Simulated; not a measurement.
Wanted: the native input for a run.

```
Task                : single point
Functional          : PBE
Potentials or basis : JTH PAW
Cutoff              : 1500 eV (not typed: the program's choice for these potentials)
k mesh              : 8 × 8 × 8
Occupations         : fermi-dirac, width 0.05 eV
Spin                : no spin polarisation
```

CaF2 (Fluorite):

```
CELL_PARAMETERS angstrom
0.00000 2.73100 2.73100
2.73100 0.00000 2.73100
2.73100 2.73100 0.00000
ATOMIC_POSITIONS crystal
Ca 0.00000 0.00000 0.00000
F 0.75000 0.75000 0.75000
F 0.25000 0.25000 0.25000
```

These files were run (other wordings do the same):

input.yaml

```yaml
crystal:
  lattice:
    - [0.0, 2.731, 2.731]
    - [2.731, 0.0, 2.731]
    - [2.731, 2.731, 0.0]
  atoms:
    - { symbol: Ca, position: [0.0, 0.0, 0.0] }
    - { symbol: F, position: [0.75, 0.75, 0.75] }
    - { symbol: F, position: [0.25, 0.25, 0.25] }
hamiltonian:
  xc: pbe
  pseudopotentials: { kind: paw, source: jth }
kpoints:
  mp_grid: { grid: [8, 8, 8] }
scf:
  occupations: { method: fermi_dirac, width: 0.05 }
output:
  forces: true
  stress: true
  eigenvalues: true
  write_density: true
  write_potential: true
  elf: true
  volumetric_format: npy
```

Potentials or basis: JTH PAW.

Run with:

```bash
$ dft run input.yaml --threads 2 --pin off --max-ram 5632MiB --backend cpu --events-out ev --progress --plain --runs-dir out
```

It gave:

```yaml
Pressure: 2.2 GPa
Band_gap_on_the_k_mesh: 7.29 eV, indirect (least direct gap 7.55 eV)
```

Run time: 1.3 s on 2 threads of AMD EPYC 9R45 96-Core Processor (Zen 5) (shared host), peak memory 0.52 GiB.
